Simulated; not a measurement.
# Mg: pressure against volume, part 2 of 2

Aim: scale the cell of Mg up and down at fixed shape and fractional positions, and get the equilibrium volume and bulk modulus with LAPW, PAW and all-electron datasets made for the crystal.

DFT r²SCAN; a Materials Project cell. «Crystal datasets» are all-electron PAW datasets made for this crystal.

## (7) Volume × 1.025, LAPW

This is Mg in the bcc structure; at room conditions it is hcp.

The input, input.yaml:

```yaml
crystal:
  lattice:
    - [-1.7874161074, 1.7874161074, 1.7874161074]
    - [1.7874161074, -1.7874161074, 1.7874161074]
    - [1.7874161074, 1.7874161074, -1.7874161074]
  atoms:
    - { symbol: Mg, position: [0.0, 0.0, 0.0] }
kpoints:
  mp_grid: { grid: [14, 14, 14] }
scf:
  occupations: { method: fermi_dirac, width: 0.08 }
hamiltonian:
  xc: r2scan
  pseudopotentials: { kind: all_electron, lapw: { basis_error: 0.001 } }
output:
  forces: true
  stress: true
  eigenvalues: true
```

Standard output (excerpt; [...] marks lines left out):

```text
LAPW: plane waves up to 5.494 Å⁻¹, error target 1.0e-3 eV per atom; small_component_spin mean_spin; Mg in spheres of 1.548 Å, 10 of its electrons in bands, Dirac shells []
[...]
Pseudopotentials: kind: all_electron
Pseudopotential: Mg, LAPW, valence charge 10, Koelling and Harmon's equation, gaussian nucleus
Functional definition: r2SCAN
[...]
Crystal: 1 atoms, lattice volume = 22.842 Å³
Basis set: ecut = 115.0141678419502 eV, 55 PW (Γ), exchange–correlation at level 3
Bands: 9, of which v1, the nominal top of the filled ones, is band 5 counted from 1 (4 counted from 0)
Symmetry: 48 space group operations
Space group: Im-3m (ITA 229), of the structure as read, at distance tolerance 2.8e-5 Å
k-points: 104 of 2744
[...]
SCF iter   1: F=—  HF=-5453.991061 eV  |F-HF|=—  |Δ(HF+E_count)|=         —  Δρ=9.22e-3  dr2=1.76e-2  dr2_τ=9.53e-4  ethr=1.76e-4  ⟨swp⟩=3.3  Hψ=7411  notcnv=0
[...]
SCF iter   5: F=-5454.052133 eV  HF=-5454.052133 eV  |F-HF|=5.31e-7  |Δ(HF+E_count)|=   4.30e-6  Δρ=9.76e-6  dr2=1.88e-8  dr2_τ=1.74e-9  ethr=1.32e-10  ⟨swp⟩=2.9  Hψ=2690  notcnv=0
[...]
SCF converged after 5 iterations
Free energy (F): -5454.052133 eV
[...]
E sigma→0 (E₀):  -5454.048153 eV
Entropy (-TS):   -0.007960 eV (-7.960 meV/atom)
Fermi energy:    5.536313 eV
[...]
--- Forces (eV/Å), atoms counted from 1 ---
  atom   1  Mg    -0.00000000     0.00000000     0.00000000
[...]
--- Stress (GPa, compression-positive) ---
       -0.507305      -0.000000      -0.000000
       -0.000000      -0.507305       0.000000
       -0.000000       0.000000      -0.507305
  P = ⅓ Tr σ = -0.5073 GPa (-5.073 kbar)
--- Band table (eV; the first three rows and the last of 104) ---
  k-point 0: bands = ["-73.6948", "-38.7846", "-38.7846", "-38.7846", "-1.9612", "19.3972", "19.3972", "19.3972", "21.5537"]
[...]
```

It took 2.9 s on 1 thread, shared host.

Result: pressure -0.51 GPa; no gap.

## (8) Volume × 1.025, PAW

input.yaml: that of step 7 with these lines changed.

```diff
@@ -13,3 +13,3 @@
   xc: r2scan
-  pseudopotentials: { kind: all_electron, lapw: { basis_error: 0.001 } }
+  pseudopotentials: { kind: paw }
 output:
@@ -18 +18,2 @@
   eigenvalues: true
+  efg: { contact_densities: true }
```

Standard output (excerpt; [...] marks lines left out):

```text
[...]
[... 3 set-up lines as earlier in the session ...]
[...]
Crystal: 1 atoms, lattice volume = 22.842 Å³
Basis set: ecut = 500 eV, 603 PW (Γ), exchange–correlation on 96×96×96 points (64 copies of the dense FFT grid, shifted against one another)
Bands: 9, of which v1, the nominal top of the filled ones, is band 5 counted from 1 (4 counted from 0)
[... 2 set-up lines as earlier in the session ...]
k-points: 104 of 2744
[...]
SCF iter   1: F=—  HF=-1926.379017 eV  |F-HF|=—  |Δ(HF+E_count)|=         —  Δρ=7.47e-3  dr2=4.00e-3  dr2_τ=2.95e-4  ethr=1.77e-3  ⟨swp⟩=5.9  Hψ=6788  notcnv=0
[...]
SCF iter   6: F=-1926.383250 eV  HF=-1926.383250 eV  |F-HF|=6.14e-12  |Δ(HF+E_count)|=   2.42e-9  Δρ=1.56e-7  dr2=2.92e-12  dr2_τ=3.03e-13  ethr=1.87e-11  ⟨swp⟩=1.7  Hψ=2832  notcnv=0
[...]
SCF converged after 6 iterations
Free energy (F): -1926.383250 eV
[...]
E sigma→0 (E₀):  -1926.379263 eV
Entropy (-TS):   -0.007974 eV (-7.974 meV/atom)
Fermi energy:    5.796653 eV
[...]
--- Forces (eV/Å), atoms counted from 1 ---
  atom   1  Mg     0.00000000    -0.00000000     0.00000000
[...]
--- Stress (GPa, compression-positive) ---
       -0.493682      -0.000000       0.000000
        0.000000      -0.493682      -0.000000
        0.000000       0.000000      -0.493682
  P = ⅓ Tr σ = -0.4937 GPa (-4.937 kbar)
--- PAW observables at the nuclei: V_zz in 10²¹ V/m², potentials from the cell's mean, atoms counted from 1 ---
  atom   1  Mg V_zz =    -0.000000   η = 0.0000   by run symmetry: forbidden
            electrostatic potential = -1099.433246 V   contact ρ = 7785.720835 e/Å³
--- Band table (eV; the first three rows and the last of 104) ---
  k-point 0: bands = ["-73.3149", "-38.3939", "-38.3939", "-38.3939", "-1.6989", "19.6088", "19.6088", "19.6088", "21.7755"]
[...]
```

It took 2.8 s on 1 thread, shared host.

In short: pressure -0.49 GPa; no gap.

## (9) Volume × 1.05, LAPW

The input, input.yaml:

```yaml
crystal:
  lattice:
    - [-1.8018313759, 1.8018313759, 1.8018313759]
    - [1.8018313759, -1.8018313759, 1.8018313759]
    - [1.8018313759, 1.8018313759, -1.8018313759]
  atoms:
    - { symbol: Mg, position: [0.0, 0.0, 0.0] }
kpoints:
  mp_grid: { grid: [14, 14, 14] }
scf:
  occupations: { method: fermi_dirac, width: 0.08 }
hamiltonian:
  xc: r2scan
  pseudopotentials: { kind: all_electron, lapw: { basis_error: 0.001 } }
output:
  forces: true
  stress: true
  eigenvalues: true
```

Standard output (excerpt; [...] marks lines left out):

```text
LAPW: plane waves up to 5.426 Å⁻¹, error target 1.0e-3 eV per atom; small_component_spin mean_spin; Mg in spheres of 1.560 Å, 10 of its electrons in bands, Dirac shells []
[...]
[... 3 set-up lines as earlier in the session ...]
[...]
Crystal: 1 atoms, lattice volume = 23.399 Å³
Basis set: ecut = 112.15749422741304 eV, 55 PW (Γ), exchange–correlation at level 3
Bands: 9, of which v1, the nominal top of the filled ones, is band 5 counted from 1 (4 counted from 0)
[... 1 set-up line as earlier in the session ...]
Space group: Im-3m (ITA 229), of the structure as read, at distance tolerance 2.9e-5 Å
k-points: 104 of 2744
[...]
SCF iter   1: F=—  HF=-5453.986978 eV  |F-HF|=—  |Δ(HF+E_count)|=         —  Δρ=9.09e-3  dr2=1.78e-2  dr2_τ=7.87e-4  ethr=1.78e-4  ⟨swp⟩=3.3  Hψ=7407  notcnv=0
[...]
SCF iter   6: F=-5454.048828 eV  HF=-5454.048828 eV  |F-HF|=9.66e-9  |Δ(HF+E_count)|=   7.46e-7  Δρ=1.22e-7  dr2=1.29e-12  dr2_τ=8.17e-11  ethr=1.29e-10  ⟨swp⟩=2.2  Hψ=2628  notcnv=0
[...]
SCF converged after 6 iterations
Free energy (F): -5454.048828 eV
[...]
E sigma→0 (E₀):  -5454.044843 eV
Entropy (-TS):   -0.007971 eV (-7.971 meV/atom)
Fermi energy:    5.342106 eV
[...]
--- Forces (eV/Å), atoms counted from 1 ---
  atom   1  Mg    -0.00000000    -0.00000000    -0.00000000
[...]
--- Stress (GPa, compression-positive) ---
       -1.358718      -0.000000      -0.000000
       -0.000000      -1.358718      -0.000000
       -0.000000      -0.000000      -1.358718
  P = ⅓ Tr σ = -1.3587 GPa (-13.587 kbar)
--- Band table (eV; the first three rows and the last of 104) ---
  k-point 0: bands = ["-73.9239", "-39.0149", "-39.0149", "-39.0149", "-2.0448", "19.0406", "19.0406", "19.0406", "21.1718"]
[...]
```

It took 3 s on 1 thread, shared host.

This run gives: pressure -1.36 GPa; no gap.

## (10) Volume × 1.05, PAW

input.yaml: that of step 9 with these lines changed.

```diff
@@ -13,3 +13,3 @@
   xc: r2scan
-  pseudopotentials: { kind: all_electron, lapw: { basis_error: 0.001 } }
+  pseudopotentials: { kind: paw }
 output:
@@ -18 +18,2 @@
   eigenvalues: true
+  efg: { contact_densities: true }
```

Standard output (excerpt; [...] marks lines left out):

```text
[...]
[... 3 set-up lines as earlier in the session ...]
[...]
Crystal: 1 atoms, lattice volume = 23.399 Å³
Basis set: ecut = 500 eV, 603 PW (Γ), exchange–correlation on 96×96×96 points (64 copies of the dense FFT grid, shifted against one another)
Bands: 9, of which v1, the nominal top of the filled ones, is band 5 counted from 1 (4 counted from 0)
[... 2 set-up lines as earlier in the session ...]
k-points: 104 of 2744
[...]
SCF iter   1: F=—  HF=-1926.375964 eV  |F-HF|=—  |Δ(HF+E_count)|=         —  Δρ=7.44e-3  dr2=4.09e-3  dr2_τ=2.66e-4  ethr=1.77e-3  ⟨swp⟩=5.9  Hψ=6786  notcnv=0
[...]
SCF iter   6: F=-1926.380021 eV  HF=-1926.380021 eV  |F-HF|=5.91e-12  |Δ(HF+E_count)|=   2.52e-9  Δρ=1.49e-7  dr2=2.58e-12  dr2_τ=2.73e-13  ethr=1.93e-11  ⟨swp⟩=1.9  Hψ=2874  notcnv=0
[...]
SCF converged after 6 iterations
Free energy (F): -1926.380021 eV
[...]
E sigma→0 (E₀):  -1926.376029 eV
Entropy (-TS):   -0.007984 eV (-7.984 meV/atom)
Fermi energy:    5.596025 eV
[...]
--- Forces (eV/Å), atoms counted from 1 ---
  atom   1  Mg     0.00000000     0.00000000    -0.00000000
[...]
--- Stress (GPa, compression-positive) ---
       -1.345830       0.000000       0.000000
        0.000000      -1.345830       0.000000
        0.000000      -0.000000      -1.345830
  P = ⅓ Tr σ = -1.3458 GPa (-13.458 kbar)
--- PAW observables at the nuclei: V_zz in 10²¹ V/m², potentials from the cell's mean, atoms counted from 1 ---
  atom   1  Mg V_zz =    -0.000000   η = 0.0000   by run symmetry: forbidden
            electrostatic potential = -1099.188042 V   contact ρ = 7785.686567 e/Å³
--- Band table (eV; the first three rows and the last of 104) ---
  k-point 0: bands = ["-73.5502", "-38.6305", "-38.6305", "-38.6305", "-1.7891", "19.2480", "19.2480", "19.2480", "21.3890"]
[...]
```

Wall time 2.8 s (1 thread, shared host).

Read from it: pressure -1.35 GPa; no gap.

## (11) Volume × 1.05, crystal datasets

input.yaml: that of step 10 with these lines changed.

```diff
@@ -13,3 +13,3 @@
   xc: r2scan
-  pseudopotentials: { kind: paw }
+  pseudopotentials: { kind: all_electron, datasets: crystal }
 output:
```

Standard output (excerpt; [...] marks lines left out):

```text
[...]
[... 1 set-up line as earlier in the session ...]
Pseudopotential: Mg, paw, valence charge 10, recommended cutoff 180 eV (normal), Koelling and Harmon's equation, gaussian nucleus
[... 1 set-up line as earlier in the session ...]
[...]
Crystal: 1 atoms, lattice volume = 23.399 Å³
Basis set: ecut = 180 eV, 135 PW (Γ), exchange–correlation on 60×60×60 points (27 copies of the dense FFT grid, shifted against one another)
Bands: 9, of which v1, the nominal top of the filled ones, is band 5 counted from 1 (4 counted from 0)
[... 2 set-up lines as earlier in the session ...]
k-points: 104 of 2744
[...]
SCF iter   1: F=—  HF=-5453.987350 eV  |F-HF|=—  |Δ(HF+E_count)|=         —  Δρ=1.42e-2  dr2=5.48e-2  dr2_τ=4.50e-4  ethr=5.48e-4  ⟨swp⟩=4.0  Hψ=6322  notcnv=0
[...]
In the spheres:  the bands' charges fall short by 1.5e-5 e at most (sound up to 1e-3)
Fermi energy:    5.341699 eV
[...]
  The terms above E_closure are by the made datasets' own strengths, without shells solved beside the bands.
--- Forces (eV/Å), atoms counted from 1 ---
  atom   1  Mg     0.00000000     0.00000000     0.00000000
[...]
--- Stress (GPa, compression-positive) ---
       -1.368687      -0.000000      -0.000000
       -0.000000      -1.368687       0.000000
       -0.000000       0.000000      -1.368687
  P = ⅓ Tr σ = -1.3687 GPa (-13.687 kbar)
--- PAW observables at the nuclei: V_zz in 10²¹ V/m², potentials from the cell's mean, atoms counted from 1 ---
  atom   1  Mg V_zz =    +0.000000   η = 0.0000   by run symmetry: forbidden
            electrostatic potential = -1098.711544 V   contact ρ = 7788.250269 e/Å³
--- Band table (eV; the first three rows and the last of 104) ---
  k-point 0: bands = ["-73.9240", "-39.0149", "-39.0149", "-39.0149", "-2.0450", "19.0397", "19.0397"]
[...]
```

Run time: 6.1 s. Hardware: 1 thread, shared host.

Read from it: pressure -1.37 GPa; no gap.

## (12) Fits

The rows at scale 1 come from earlier runs of the unscaled cell with the same settings.

```
          method  volume (Å³/atom)  F above the lowest (meV/atom)  pressure (GPa)
            LAPW            21.171                           10.8            2.76
            LAPW            21.728                            3.4            1.53
            LAPW            22.285                            0.0            0.45
            LAPW            22.842                            0.1           -0.51
            LAPW            23.399                            3.4           -1.36
             PAW            21.171                           10.9            2.77
             PAW            21.728                            3.5            1.55
             PAW            22.285                            0.0            0.47
             PAW            22.842                            0.1           -0.49
             PAW            23.399                            3.3           -1.35
crystal datasets            21.171                              –            2.75
crystal datasets            22.285                              –            0.44
crystal datasets            23.399                              –           -1.37
```

## (13) What came out

What follows sums up all 2 parts.

```
                      quantity           value
     equilibrium volume (LAPW)  22.539 Å³/atom
           bulk modulus (LAPW)          39 GPa
its pressure derivative (LAPW)             3.9
      equilibrium volume (PAW)  22.548 Å³/atom
            bulk modulus (PAW)          39 GPa
 its pressure derivative (PAW)             3.8
```

What this shows: By LAPW, the pressure vanishes at 22.54 Å³/atom (+1.1 % from the starting cell) and the bulk modulus there is 39 GPa (Birch-Murnaghan, third order). PAW's volume lies +0.04 % and its modulus less than 0.1 % from LAPW's. No thermal or zero-point expansion is included.
